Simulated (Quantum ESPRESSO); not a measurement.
Te2W under changes of volume

One of the cells (25.750 Å³/atom); the others are scaled copies at fixed shape and fractional positions:

```
CELL_PARAMETERS angstrom
3.49600 0.00000 0.00000
0.00000 6.28200 0.00000
0.00000 0.00000 14.07000
ATOMIC_POSITIONS crystal
W 0.00000 0.90050 0.50000
W 0.50000 0.09950 0.00000
W 0.50000 0.54140 0.51490
W 0.00000 0.45860 0.01490
Te 0.50000 0.80020 0.36000
Te 0.00000 0.19980 0.86000
Te 0.00000 0.85170 0.11070
Te 0.50000 0.14830 0.61070
Te 0.50000 0.35590 0.15510
Te 0.00000 0.64410 0.65510
Te 0.00000 0.29410 0.40350
Te 0.50000 0.70590 0.90350
```

```yaml
Program: Quantum ESPRESSO 7.5
Functional: PBEsol
Potentials_or_basis: GBRV 1.5 PBEsol
Cutoff: 762 eV
Density_cutoff: 6095 eV
k_mesh: 4 × 3 × 1
Occupations: fermi-dirac, width 0.05 eV
Spin: no spin polarisation
```

```csv
volume (Å³/atom),energy over the lowest point (meV/atom),pressure (GPa)
24.205,29.02,7.1
24.720,10.92,4.2
25.235,1.56,1.6
25.750,0.00,-0.7
26.265,5.43,-2.7
26.780,?,?
27.295,34.38,-6.2
```

**Question.** What does the run at 26.780 Å³/atom give?

**Answer.** Energy over the lowest point 17.11 meV/atom; pressure -4.5 GPa.

Worked out: A Birch-Murnaghan fit of order 3 (a polynomial in V^(-2/3)) to the other rows has its minimum at 25.60 Å³/atom with B0 = V·E''(V) = 111 GPa and B' = 4.5 at fixed shape and positions, which overstates the stiffness. It gives 17.11 meV/atom at 26.780 Å³/atom, against the run's 17.11, and -dE/dV = -4.5 GPa, against -4.5.

Energies are extrapolated to zero smearing.

Caveats: all runs use coarse meshes; this functional lacks dispersion, which binds the layers, so the pressure and a relaxed spacing across them are unreliable (some runs).

Time and hardware: 7 timed runs behind this (PBEsol single point; inputs of 12 atoms) took 2.9 to 3.7 min of wall time each (median 3.2 min), on 2 MPI ranks of Intel Xeon Platinum 8259CL (Skylake/Cascade Lake). Launch command: `OMP_NUM_THREADS=1 mpirun -n 2 pw.x -in pw.in > pw.out`. The hosts were shared with other jobs.
